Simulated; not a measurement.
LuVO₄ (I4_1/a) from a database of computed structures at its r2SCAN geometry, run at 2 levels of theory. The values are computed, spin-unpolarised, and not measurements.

The r2SCAN input:
```yaml
crystal:
  lattice:
    - [-2.4846263265, 2.4846263265, 5.4960726139]
    - [2.4846263265, -2.4846263265, 5.4960726139]
    - [2.4846263265, 2.4846263265, -5.4960726139]
  atoms:
    - { symbol: Lu, position: [0.5, 0.5, 0.0] }
    - { symbol: Lu, position: [0.25, 0.75, 0.5] }
    - { symbol: V, position: [0.0, 0.0, 0.0] }
    - { symbol: V, position: [0.75, 0.25, 0.5] }
    - { symbol: O, position: [0.9308656247, 0.8251027395, 0.5937023774] }
    - { symbol: O, position: [0.5751027395, 0.4814003621, 0.3942371148] }
    - { symbol: O, position: [0.0871632473, 0.1808656247, 0.6057628852] }
    - { symbol: O, position: [0.2314003621, 0.3371632473, 0.4062976226] }
    - { symbol: O, position: [0.5185996379, 0.9128367527, 0.0937023774] }
    - { symbol: O, position: [0.6628367527, 0.0691343753, 0.8942371148] }
    - { symbol: O, position: [0.1748972605, 0.7685996379, 0.1057628852] }
    - { symbol: O, position: [0.8191343753, 0.4248972605, 0.9062976226] }
kpoints:
  mp_grid: { grid: [8, 8, 8] }
  band_path:
    path:
      - [0.0, 0.0, 0.0]
      - [0.0, 0.0, 0.5]
      - [0.25, 0.25, 0.25]
      - [0.0, 0.5, 0.0]
      - [0.5, 0.5, -0.5]
      - [0.3010925113, 0.6989074887, -0.3010925113]
      - [-0.3010925113, 0.3010925113, 0.3010925113]
      - [-0.1021850227, 0.1021850227, 0.5]
      - [0.5, 0.5, -0.1021850227]
    npoints: 1
hamiltonian:
  xc: r2scan
scf:
  occupations: { method: fixed }
  n_extra_bands: 7
output:
  forces: true
  stress: true
  eigenvalues: true
```

Main results, then, where recorded, the levels near the gap in eV from the Fermi energy (columns number the bands from 0), one row a point of the path (Γ, X, P, N, M, S, S₀, R, G):
```
Crystal: 12 atoms, lattice volume = 135.717 Å³
Symmetry: 8 space group operations
Space group: I41/a (ITA 88)
```
```
Basis set: ecut = 500 eV, 3437 PW (Γ)
k-points: 78 of 512
SCF 1 converged in 9 iterations: F = -39888.169267 eV  dr2 = 7.07e-8
Free energy (F): -39888.169267 eV
Fermi energy:    9.862706 eV
--- Forces (eV/Å), atoms counted from 1 ---
  atom   1  Lu      0.00000      0.00000      0.00000
  atom   2  Lu      0.00000      0.00000      0.00000
  atom   3  V       0.00000      0.00000      0.00000
  atom   4  V       0.00000      0.00000      0.00000
  atom   5  O       0.00006      0.00113      0.00255
  atom   6  O     -0.00113      0.00006      0.00255
  atom   7  O       0.00113    -0.00006      0.00255
  atom   8  O     -0.00006    -0.00113      0.00255
  atom   9  O       0.00006      0.00113    -0.00255
  atom  10  O     -0.00113      0.00006    -0.00255
  atom  11  O       0.00113    -0.00006    -0.00255
  atom  12  O     -0.00006    -0.00113    -0.00255
--- Stress (GPa, compression-positive) ---
        0.029290       0.000000       0.000000
        0.000000       0.029290       0.000000
        0.000000       0.000000       0.015115
  P = ⅓ Tr σ = 0.0246 GPa (0.246 kbar)
```
```tsv
band_59	band_60	band_61	band_62	band_63	band_64
-0.360	0.000	0.000	2.943	3.390	3.617
-0.520	-0.441	-0.441	3.216	3.216	3.908
-0.515	-0.468	-0.468	3.219	3.219	3.908
-0.676	-0.352	-0.343	3.393	3.488	3.632
-0.466	-0.096	-0.096	3.106	3.106	3.471
-0.611	-0.325	-0.190	3.392	3.405	3.608
-0.611	-0.325	-0.190	3.392	3.405	3.608
-0.553	-0.376	-0.343	3.194	3.328	3.804
-0.553	-0.376	-0.343	3.194	3.328	3.804
```

The r2SCAN gap is direct at Γ: 2.94 eV.

r2SCANh. Against the first input these blocks differ (the band path and keys that only write files left aside):
```yaml
kpoints:
  mp_grid: { grid: [4, 4, 4] }
hamiltonian:
  xc: r2scanh
```

```
Basis set: ecut = 500 eV, 3437 PW (Γ)
k-points: 14 of 64
SCF 1 stopped early in 6 iterations: F = -39888.177538 eV  dr2 = 1.79e-4
SCF 2 stopped early in 7 iterations: F = -39881.207031 eV  dr2 = 2.38e-7
hybrid outer 1: dexx = +5.746e-3 eV, tail = 2.16e-5 eV
SCF 3 converged in 5 iterations: F = -39881.206913 eV  dr2 = 5.93e-10
hybrid outer 2: dexx = +1.913e-7 eV, tail = 3.32e-9 eV, Δε = 5.60e-4 eV, ΔF = 5.31e-3 eV/Å
Free energy (F): -39881.206913 eV
Fermi energy:    9.313594 eV
--- Forces (eV/Å), atoms counted from 1 ---
  atom   1  Lu      0.00000      0.00000      0.00000
  atom   2  Lu      0.00000      0.00000      0.00000
  atom   3  V       0.00000      0.00000      0.00000
  atom   4  V       0.00000      0.00000      0.00000
  atom   5  O       0.23940      0.13761    -0.15796
  atom   6  O     -0.13761      0.23940    -0.15796
  atom   7  O       0.13761    -0.23940    -0.15796
  atom   8  O     -0.23940    -0.13761    -0.15796
  atom   9  O       0.23940      0.13761      0.15796
  atom  10  O     -0.13761      0.23940      0.15796
  atom  11  O       0.13761    -0.23940      0.15796
  atom  12  O     -0.23940    -0.13761      0.15796
--- Stress (GPa, compression-positive) ---
       -1.975724       0.000008       0.000000
       -0.000008      -1.975724       0.000000
        0.000000       0.000000      -1.467256
  P = ⅓ Tr σ = -1.8062 GPa (-18.062 kbar)
```
```tsv
band_59	band_60	band_61	band_62	band_63	band_64
-0.374	0.000	0.000	3.839	4.276	4.507
-0.543	-0.484	-0.484	4.110	4.110	4.809
-0.528	-0.521	-0.521	4.113	4.113	4.809
-0.697	-0.358	-0.346	4.296	4.392	4.524
-0.483	-0.097	-0.097	3.996	3.996	4.364
-0.630	-0.342	-0.180	4.289	4.312	4.501
-0.630	-0.342	-0.180	4.289	4.312	4.501
-0.570	-0.391	-0.372	4.090	4.224	4.699
-0.570	-0.391	-0.372	4.090	4.224	4.699
```

The r2SCANh gap is direct at Γ: 3.84 eV. With the atoms held, the mean pressure is -1.8 GPa (compression positive). The stress of a hybrid is loosely converged here.

Small level splittings and stresses of the hybrids carry the error of their coarser meshes.

Totals of different functionals can't be compared.

Spin-orbit coupling is left out.

The meshes of the hybrids are coarse, so their gaps aren't converged to the digits shown.

Timing: 5 timed runs behind this (inputs of 12 atoms) took 28 s to 5 min of wall time each (median 87 s), on 4 threads of Arm Neoverse V1. Among them: r2SCAN single point, 39 s; r2SCAN relaxation, 87 s; r2SCANh single point, 5 min. Launch command: `dft run input.yaml --threads 4 --pin off --max-ram 7372MiB --backend cpu --events-out ev --progress --plain --runs-dir out`. Each time covers all that its run computed. The hosts were shared, and the program was a development build.
